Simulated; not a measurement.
Notes on CaMg2Bi2

```
CELL_PARAMETERS angstrom
4.69694 0.00000 0.00000
-2.34847 4.06767 0.00000
0.00000 0.00000 7.60801
ATOMIC_POSITIONS crystal
Ca 0.00000 0.00000 0.00000
Mg 0.33330 0.66670 0.63010
Mg 0.66670 0.33330 0.36990
Bi 0.33330 0.66670 0.24130
Bi 0.66670 0.33330 0.75870
```

Level: PBE, no spin polarisation; 420 eV; 6×6×4 Γ-centred mesh; cold occupations (width 0.0881 eV); the program, fixed geometry.

**Charges.** Bader charges in e: Ca +1.35, Mg +1.44, Bi -2.12. In the mean Mg gives up most and Bi takes most.
**Forces.** The largest is on Bi4 (and as large on other atoms): 0.17 eV/Å, components (0.00, 0.00, -0.17). It makes 110° with the line to a nearest neighbour, Mg3 at 2.88 Å.
**Electronic structure.** The gap is 0.65 eV, direct at the points sampled.
**Contacts.** Mg–Bi at 2.88 Å: least valence density 0.17 e/Å³ and ELF 0.11 there, a closed-shell (ionic or weak) contact. Ca–Bi at 3.27 Å: least valence density 0.12 e/Å³ and ELF 0.12 there, a closed-shell (ionic or weak) contact. Mg–Mg at 3.36 Å: least valence density 0.09 e/Å³ and ELF 0.38 there. Both are smooth PAW fields, read partly inside the augmentation spheres.

Origin: a database entry at a rescaled volume. Caveats: no spin-orbit coupling, which can shift this gap by tenths of an eV.

The run behind this (5 atoms in its input) took 50 s on one thread (processor not recorded). The program was a development build.
